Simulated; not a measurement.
Space group Pm-3m (No. 221). a = 4.234 Å, b = 4.234 Å, c = 4.234 Å, α = 90.00°, β = 90.00°, γ = 90.00°
```tsv
atom	site	symmetry	x	y	z
Rb	1a	m-3m	0.0000	0.0000	0.0000
V	1b	m-3m	0.5000	0.5000	0.5000
F	3c	4/mm.m	0.5000	0.5000	0.0000
```

Equation of state of this RbVF3 structure (not necessarily the ground state), with shape and atoms relaxed at each volume where symmetry leaves them free. All numbers below come from an electronic-structure code, DFT PBE, scalar-relativistic, plane waves, PAW.

Settings: cutoff 420 eV, Γ-centred mesh 8×8×8 on the computed 5-atom cell, Gaussian smearing of 0.02 eV; collinear spin.

| V (Å³/atom) | E − E(largest V) (meV/atom) | P (GPa) | gap on mesh (eV) |
| --- | --- | --- | --- |
| 13.355 | 32.58 | 11.61 | 0.84 |
| 13.810 | 4.98 | 7.93 | 0.83 |
| 14.266 | -13.00 | 4.83 | 0.83 |
| 14.721 | -22.94 | 2.23 | 0.82 |
| 15.176 | -26.07 | 0.04 | 0.82 |
| 15.632 | -23.48 | -1.81 | 0.81 |
| 16.087 | -16.07 | -3.37 | 0.81 |
| 16.694 | 0.00 | -5.07 | 0.81 |

Problem. Fit a third-order Birch–Murnaghan equation to E(V).

Solution. V0 = 15.19 Å³/atom, B0 = 67 GPa, B0' = 4.7.

The cell holds one magnetic atom, so it can only be ferromagnetic; an antiferromagnetic order may lie lower.

Symmetry holds off the tilts and polar distortions that many cubic perovskites undergo.

Wall time of the runs with 5 atoms in the input, where recorded: PBE single point (7 runs), 9.8 to 14 s each; PBE cell relaxation, 51 s. They ran on one thread of Arm Neoverse V2. The times give a sense of scale, and aren't a controlled comparison. The hosts were shared, so the times are rough. The program was a development build.
